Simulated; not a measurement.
## BiTeBr: equation of state with r2SCAN

Crystal: BiTeBr.

```
Bi Te Br
1.0
     4.30963    0.00000    0.00000
    -2.15481    3.73224    0.00000
     0.00000    0.00000    6.80777
Bi Te Br
1 1 1
Direct
  0.00000 0.00000 0.00615
  0.33333 0.66667 0.26093
  0.66667 0.33333 0.73292
```

The cell is a database's computed one.

```yaml
Program: an electronic-structure code
Task: equation of state
Functional: r2SCAN
Potentials_or_basis: all-electron LAPW, scalar-relativistic
Basis_error_allowed: 0.002 eV/atom
k_mesh: 7 × 7 × 4
Occupations: fermi-dirac, width 0.05 eV
Spin: no spin polarisation
```

| Property | Result |
| --- | --- |
| Equilibrium volume | 36.61 Å³/atom |
| Bulk modulus at fixed shape and positions | 42 GPa |
| Pressure derivative of the bulk modulus | 4.6 |

Energy against volume, from the lowest point:
```
volume (Å³/atom)  energy (meV/atom)
          34.310              21.24
          35.040               9.49
          35.770               2.57
          36.500               0.00
          37.230               1.30
          37.960               6.05
          38.690              13.91
```

All runs of the series together: 3.1 min on 2 threads of Arm Neoverse V2, on a shared host.

Caveat: the cell was scaled at fixed shape and fractional positions, which overstates the stiffness of a crystal with free parameters, most of all of layers and chains.
